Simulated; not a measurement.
# GeSe (Fm-3m): a series of runs

One crystal, GeSe, is run at these levels: RPBE+D4, revPBE+D3(BJ), revPBE+D4; tasks: relaxation of cell and atoms.

All numbers are computed with an electronic-structure code; they aren't measurements. Logs are shortened: lines on timing, memory, paths and dates and some standing lists are left out, and cuts for length are marked.

## Step 1: Starting point

It takes space group Fm-3m (No. 225, cubic). The conventional cell has a = 5.617 Å, b = 5.617 Å, c = 5.617 Å, α = 90.00°, β = 90.00°, γ = 90.00°. Around Se (site symmetry m-3m) lie 6 Ge at 2.81 Å. Ge (site symmetry m-3m) is surrounded by 6 Se at 2.81 Å.

Measurements of this composition are mostly on another form, of space group No. 62.

## Step 2: Relaxation of cell and atoms, RPBE+D4

input.yaml reads:

```yaml
crystal:
  lattice:
    - [0.0, 2.8084536552, 2.8084536552]
    - [2.8084536552, 0.0, 2.8084536552]
    - [2.8084536552, 2.8084536552, 0.0]
  atoms:
    - { symbol: Se, position: [0.5, 0.5, 0.5] }
    - { symbol: Ge, position: [0.0, 0.0, 0.0] }
hamiltonian:
  xc: rpbe
  pseudopotentials: { kind: paw }
  dispersion: d4
kpoints:
  mp_grid: { grid: [8, 8, 8] }
scf:
  occupations: { method: fermi_dirac, width: 0.05 }
output:
  forces: true
  stress: true
  eigenvalues: true
relax:
  f_tol: 0.01
  max_steps: 40
  cell: { stress_tol: 0.05 }
```

Potentials or basis: built-in PAW.

The run is started by

```sh
$ dft run input.yaml --threads 2 --pin off --max-ram 5632MiB --backend cpu --events-out ev --progress --plain --runs-dir out
```

The log of the run:

```text
Warning: RAYON_NUM_THREADS=2 ignored (pool sized by the plan → 2); use --threads N
Engine: dft, x86_64-unknown-linux-gnu
Pseudopotentials: kind: paw
Pseudopotential: Se, paw, valence charge 16, recommended cutoff 420 eV (normal), Se.paw
Pseudopotential: Ge, paw, valence charge 14, recommended cutoff 420 eV (normal), Ge.paw
Functional definition: RPBE
  parameter kappa = 0.804
  parameter beta = 0.06672455060314922
  exchange = rpbe_x(kappa = kappa, mu = beta*pi^2/3)
  correlation = pbe_c(beta = beta)
Crystal: 2 atoms, lattice volume = 44.303 Å³
Basis set: ecut = 420 eV, 893 PW (Γ), exchange–correlation on 54×54×54 points (8 copies of the dense FFT grid, shifted against one another)
Bands: 19, of which v1, the nominal top of the filled ones, is band 15 counted from 1 (14 counted from 0)
Symmetry: 48 space group operations
Space group: Fm-3m (ITA 225), of the structure as read, at distance tolerance 3.5e-5 Å
k-points: 29 of 512
Non-local potential: Se, projectors of the file, l = 0: 2, l = 1: 2, l = 2: 3, l = 3: 1
Non-local potential: Ge, projectors of the file, l = 0: 2, l = 1: 2, l = 2: 3, l = 3: 1
PAW form: soft (Blöchl's): semilocal exchange-correlation on the pseudo side does not see the compensation charge
PAW frozen core: Se, regenerated for the run's functional, and the local potential with it (the file was generated under x = pbe(κ = 0.804, μ = 0.2195149727645171), c = pbe(β = 0.06672455060314922))
PAW frozen core: Ge, regenerated for the run's functional, and the local potential with it (the file was generated under x = pbe(κ = 0.804, μ = 0.2195149727645171), c = pbe(β = 0.06672455060314922))
PAW one-centre angular grid: Se, 590 points (default); XC on 64 Gauss nodes
PAW one-centre angular grid: Ge, 590 points (default); XC on 64 Gauss nodes
Initial density: superposition of atomic densities (neutral atoms: chi_scale 0, normalization atom), corrected by the library's trained network
Initial wavefunctions: pseudopotential atomic-orbital guess
Functional: x = rpbe, c = pbe(β = 0.06672455060314922)
SCF iter   1: F=—  HF=-9777.681365 eV  |F-HF|=—  |Δ(HF+E_count)|=         —  Δρ=2.75e-3  dr2=4.84e-3  ethr=1.77e-3  ⟨swp⟩=5.7  Hψ=2492  notcnv=0
preconditioner: auto → none  [insulator: Δε(μ)=0.112 eV  Ē_g=10.163 eV  σ=0.050 eV  W_gap=0.51  n_scr=14 (ndim 8)  ℏωp=17.6 eV  f_vac=0.007  D(μ)=0.12/eV (n_scr^D=0)  ε∞_Penn≈4.0]
SCF iter   2: F=—  HF=-9777.680129 eV  |F-HF|=—  |Δ(HF+E_count)|=   1.24e-3  Δρ=1.42e-3  dr2=1.46e-3  ethr=1.61e-5  ⟨swp⟩=2.6  Hψ=1252  notcnv=0
SCF iter   3: F=—  HF=-9777.679921 eV  |F-HF|=—  |Δ(HF+E_count)|=   2.08e-4  Δρ=5.89e-4  dr2=1.86e-4  ethr=4.85e-6  ⟨swp⟩=2.0  Hψ=833  notcnv=0
SCF iter   4: F=—  HF=-9777.679879 eV  |F-HF|=—  |Δ(HF+E_count)|=   4.21e-5  Δρ=8.79e-5  dr2=2.39e-6  ethr=6.21e-7  ⟨swp⟩=2.0  Hψ=840  notcnv=0
SCF iter   5: F=—  HF=-9777.679891 eV  |F-HF|=—  |Δ(HF+E_count)|=   1.20e-5  Δρ=3.70e-5  dr2=1.78e-7  ethr=7.95e-9  ⟨swp⟩=2.0  Hψ=987  notcnv=0
SCF iter   6: F=-9777.679892 eV  HF=-9777.679892 eV  |F-HF|=5.97e-8  |Δ(HF+E_count)|=   1.16e-6  Δρ=7.13e-6  dr2=1.80e-8  ethr=3.33e-10  ⟨swp⟩=5.3  Hψ=2498  notcnv=0
WARN: dispersion: an atom stands within reach of a switch of its C6 between two reference coordination numbers of its element: through that C6 alone, e_disp changes by 0.025 eV or more while the distances to its neighbours run over a stretch of 0.05 Å that contains this geometry (sites counted from 0 in the run's list of atoms or, in a supercell that it derives, in that cell's: here a list of 2) — site 1 (Ge): coordination number 3.564 (about 3.20 to 3.93 with every neighbour 0.05 Å farther or nearer), switch near 3.251 between the references 3.718 (weight 0.97) and 2.784 (weight 0.03), e_disp changing by some 0.11 eV. This is how the published method behaves, and the energy and the forces stay consistent. Where you compare this geometry's total energy with another's, compare their components.e_disp too, and, where the geometries are yours to choose, keep both on one side of the switch, which a site's coordination number tells: a relaxation that ends in reach of it can search the other side under relax.adjacent_minimum: search, except where no move that the cell, the constraints and the symmetry allow carries the atom there
SCF 1 converged in 6 iterations: F = -9777.679892 eV  dr2 = 1.80e-8
[... 29 lines left out ...]
Crystal: 2 atoms, lattice volume = 42.655 Å³
iter 1 solved again at ethr=8.28e-7 eV; its pass at ethr=3.10e-3 eV (dr2=2.48e-4 eV) is discarded
SCF iter   1: F=—  HF=-9777.689046 eV  |F-HF|=—  |Δ(HF+E_count)|=         —  Δρ=5.48e-4  dr2=2.50e-4  ethr=8.28e-7  ⟨swp⟩=2.0  Hψ=2941  notcnv=0
preconditioner: auto → none  [insulator: Δε(μ)=0.252 eV  Ē_g=19.751 eV  σ=0.050 eV  W_gap=0.85  n_scr=14 (ndim 8)  ℏωp=25.4 eV  f_vac=0.007  D(μ)=0.04/eV (n_scr^D=0)  ε∞_Penn≈2.7]
SCF iter   2: F=—  HF=-9777.688992 eV  |F-HF|=—  |Δ(HF+E_count)|=   5.40e-5  Δρ=2.64e-4  dr2=5.65e-5  ethr=8.28e-7  ⟨swp⟩=1.5  Hψ=566  notcnv=0
SCF iter   3: F=—  HF=-9777.688994 eV  |F-HF|=—  |Δ(HF+E_count)|=   1.19e-6  Δρ=6.89e-5  dr2=1.42e-6  ethr=1.88e-7  ⟨swp⟩=2.8  Hψ=832  notcnv=0
SCF iter   4: F=—  HF=-9777.688995 eV  |F-HF|=—  |Δ(HF+E_count)|=   1.18e-6  Δρ=1.83e-5  dr2=6.07e-8  ethr=4.73e-9  ⟨swp⟩=2.0  Hψ=838  notcnv=0
SCF iter   5: F=—  HF=-9777.688995 eV  |F-HF|=—  |Δ(HF+E_count)|=   1.80e-7  Δρ=2.16e-6  dr2=1.56e-9  ethr=2.02e-10  ⟨swp⟩=2.6  Hψ=784  notcnv=0
SCF iter   6: F=—  HF=-9777.688995 eV  |F-HF|=—  |Δ(HF+E_count)|=   1.07e-9  Δρ=6.73e-7  dr2=1.84e-10  ethr=5.20e-12  ⟨swp⟩=2.0  Hψ=986  notcnv=0
SCF iter   7: F=-9777.688995 eV  HF=-9777.688995 eV  |F-HF|=5.46e-12  |Δ(HF+E_count)|=  1.44e-10  Δρ=1.11e-7  dr2=3.45e-12  ethr=1.00e-12  ⟨swp⟩=3.9  Hψ=2698  notcnv=0
SCF 4 converged in 7 iterations: F = -9777.688995 eV  dr2 = 3.45e-12
relax step   4: F+E_penalty+E_count = -9777.68899493 eV  Δ(F+E_penalty+E_count) = -4.946e-4 eV  max|allowed force component| = 6.163e-31 eV/Å  Δτ_max = 0.0000 Å  P = -0.025 GPa  Ω = 42.655 Å³  energy of the carried Pulay correction = +1.511e-4 eV  (7 SCF iters, accepted)
Initial wavefunctions: pseudopotential atomic-orbital guess (no wavefunctions were taken with the density)
iter 1 solved again at ethr=4.89e-8 eV; its pass at ethr=3.10e-3 eV (dr2=1.47e-5 eV) is discarded
SCF iter   1: F=—  HF=-9777.688824 eV  |F-HF|=—  |Δ(HF+E_count)|=         —  Δρ=1.52e-5  dr2=2.16e-8  ethr=4.89e-8  ⟨swp⟩=3.2  Hψ=3959  notcnv=0
preconditioner: auto → none  [insulator: Δε(μ)=0.254 eV  Ē_g=19.761 eV  σ=0.050 eV  W_gap=0.85  n_scr=14 (ndim 8)  ℏωp=25.4 eV  f_vac=0.009  D(μ)=0.04/eV (n_scr^D=0)  ε∞_Penn≈2.7]
SCF iter   2: F=—  HF=-9777.688836 eV  |F-HF|=—  |Δ(HF+E_count)|=   1.20e-5  Δρ=1.35e-5  dr2=3.25e-8  ethr=7.21e-11  ⟨swp⟩=2.0  Hψ=988  notcnv=0
SCF iter   3: F=—  HF=-9777.688836 eV  |F-HF|=—  |Δ(HF+E_count)|=   2.35e-8  Δρ=3.20e-6  dr2=1.19e-9  ethr=7.21e-11  ⟨swp⟩=2.0  Hψ=841  notcnv=0
SCF iter   4: F=—  HF=-9777.688836 eV  |F-HF|=—  |Δ(HF+E_count)|=   2.67e-9  Δρ=6.34e-7  dr2=8.70e-11  ethr=3.98e-12  ⟨swp⟩=2.0  Hψ=844  notcnv=0
iter 5 did not close the SCF: its close was put off for the readings that it lacked (scf_convergence_deferred on its scf_iter line)
SCF iter   5: F=-9777.688836 eV  HF=-9777.688836 eV  |F-HF|=9.09e-12  |Δ(HF+E_count)|=  2.73e-11  Δρ=8.55e-8  dr2=3.74e-12  ethr=1.00e-12  ⟨swp⟩=2.0  Hψ=966  notcnv=0
SCF iter   6: F=-9777.688836 eV  HF=-9777.688836 eV  |F-HF|=1.82e-12  |Δ(HF+E_count)|=  5.46e-12  Δρ=1.31e-8  dr2=4.53e-14  ethr=1.00e-12  ⟨swp⟩=4.0  Hψ=2240  notcnv=0
SCF 5 converged in 6 iterations: F = -9777.688836 eV  dr2 = 4.53e-14
relax step   5: F+E_penalty+E_count = -9777.68883603 eV  Δ(F+E_penalty+E_count) = +1.589e-4 eV  max|allowed force component| = 3.123e-31 eV/Å  Δτ_max = 0.0000 Å  P = -0.022 GPa  Ω = 42.655 Å³  stress off target by 2.20e-2 GPa  SCF on the basis re-selected at this cell (its energy is not comparable with the rows above)  (6 SCF iters)
basis re-selected at this cell: Δ(F+E_penalty+E_count) = +1.589e-4 eV, ΔP = +0.003 GPa vs the last step (what re-selecting the basis moved, of the pressure what is left beyond the Pulay correction that the steps carried, after the strain that the cell walked since its last selection, with what the two solves' SCF thresholds leave and, on support functions, any second-order correction that the steps lacked; it is no measure of the basis error at this ecutwfc). This SCF's stress stands 2.20e-2 GPa from its target on what of the cell is left free (relax.cell.stress_tol is 5.00e-2 GPa) and its largest allowed force component is 3.12e-31 eV/Å (relax.f_tol is 1.00e-2 eV/Å): within both
SCF converged after 6 iterations
Free energy (F): -9777.688836 eV
Harris-Foulkes:  -9777.688836 eV  (|F-HF|=1.82e-12)
Internal energy: -9777.688412 eV  (E = F + TS)
E sigma→0 (E₀):  -9777.688624 eV
Entropy (-TS):   -0.000424 eV (-0.212 meV/atom)
Fermi energy:    10.587297 eV
--- Per-component energies (eV) ---
  E_band       = -485.511676
  E_kinetic    = 228.144311
  E_local      = -4471.572657  (includes V_loc(G=0)·N_el)
  E_nonlocal   = -184.009494
  E_hartree    = 2092.375813
  E_xc         = -180.267006
  E_vxc        = -162.720288  (∫ρ·V_xc dr)
  E_paw        = -3936.455381  (= ΣΔE_a)
  E_vpaw       = -80.105006  (= ΣTr[D̂ρ^β])
  E_aug_tail   = -0.000170  (compensation charges beyond the density's cutoff)
  E_ewald      = -3323.885315
  E_disp       = -1.562009  (pairwise vdW)
  E_core_change = -0.456506  (= ΣΔE_core)
  E_smearing   = -0.000424  (= −TS)
  E_closure    = 0.000000  (closes the sum)
  Σ components = -9777.688836   (vs F -9777.688836, Δ=0.00e0)
--- Forces (eV/Å), atoms counted from 1 ---
  atom   1  Se     0.00000000    -0.00000000    -0.00000000
  atom   2  Ge    -0.00000000     0.00000000    -0.00000000
  max |Σ_I F_I| component: 7.97e-31 eV/Å
--- Stress (GPa, compression-positive) ---
       -0.022000      -0.000000      -0.000000
       -0.000000      -0.022000       0.000000
       -0.000000       0.000000      -0.022000
  P = ⅓ Tr σ = -0.0220 GPa (-0.220 kbar)
--- Band table (eV; the first three rows and the last of 29) ---
  k-point 0: bands = ["-37.7785", "-37.7785", "-37.7769", "-37.7769", "-37.7769", "-14.7840", "-14.7840", "-14.7821", "-14.7821", "-14.7821", "-4.8335", "5.1472", "7.9444", "7.9444", "7.9444", "14.6272", "14.6272", "14.6272", "16.3065"]
  k-point 1: bands = ["-37.7785", "-37.7785", "-37.7768", "-37.7768", "-37.7768", "-14.7844", "-14.7844", "-14.7819", "-14.7813", "-14.7813", "-4.6704", "4.2694", "7.9520", "7.9520", "8.5409", "13.7552", "13.7552", "13.8439", "16.3630"]
  k-point 2: bands = ["-37.7785", "-37.7785", "-37.7768", "-37.7767", "-37.7767", "-14.7858", "-14.7858", "-14.7815", "-14.7793", "-14.7793", "-4.2113", "2.7043", "8.0013", "8.0013", "9.3499", "12.4002", "12.4002", "12.5528", "16.9526"]
  k-point 28: bands = ["-37.7786", "-37.7784", "-37.7767", "-37.7767", "-37.7763", "-14.7928", "-14.7838", "-14.7796", "-14.7796", "-14.7739", "-2.7776", "1.9306", "4.6189", "4.6189", "9.4538", "11.5455", "16.0372", "16.0372", "17.8042"]
--- Relaxed structure (4 steps of the walk, 3 accepted, 1 SCFs on fresh bases) ---
  F+E_penalty+E_count = -9777.68883603 eV   max|allowed force component| = 3.123e-31 eV/Å   (the final SCF, on the basis selected at the relaxed cell)
  cell:  # Å, volume = 42.6551 Å³
    - [8.471056004688918e-34, 2.773194904883156, 2.773194904883156]
    - [2.773194904883156, 1.2419969330183e-33, 2.773194904883156]
    - [2.773194904883156, 2.773194904883156, -1.0827665569903128e-33]
  atoms:
    - { symbol: Se, position: [0.5, 0.5, 0.5] }
    - { symbol: Ge, position: [-6.071848358384638e-36, 3.928843055426577e-36, 1.3215199368270395e-35] }
```

Run time: 4 s. Hardware: 2 threads of Intel Xeon Platinum 8488C (Sapphire Rapids), shared host; peak memory 0.41 GiB.

What came out:

* Free energy: -9777.6888 eV
* Relaxed volume: 21.33 Å³/atom
* Relaxed cell: a = 3.922 Å, b = 3.922 Å, c = 3.922 Å, α = 60.00°, β = 60.00°, γ = 60.00°
* Space group after relaxing (to 0.05 Å): Fm-3m (No. 225)
* Energy gained by relaxing: 4.5 meV/atom
* Ionic steps: 4
* Pressure after relaxing: 0.0 GPa
* Band gap on the k mesh: 0.25 eV, direct

The path:
```tsv
step	energy change (eV)	largest force (eV/Å)	volume (Å³)
1	0.0000	0.0000	44.30
2	-0.0086	0.0000	42.97
3	-0.0091	0.0000	42.66
4	-0.0089	0.0000	42.66
```

Final structure:
```
Se Ge
1.0
     0.00000    2.77319    2.77319
     2.77319    0.00000    2.77319
     2.77319    2.77319    0.00000
Se Ge
1 1
Direct
  0.50000 0.50000 0.50000
  0.00000 0.00000 0.00000
```

Caveat: the plane-wave basis is chosen anew once the cell has moved, so the energies of steps on either side of that aren't comparable; the PAW data sets come from PBE, with cores solved anew for the run's functional, which leaves a small shift of forces and pressure.

(Part 1 of 2 ends here.)
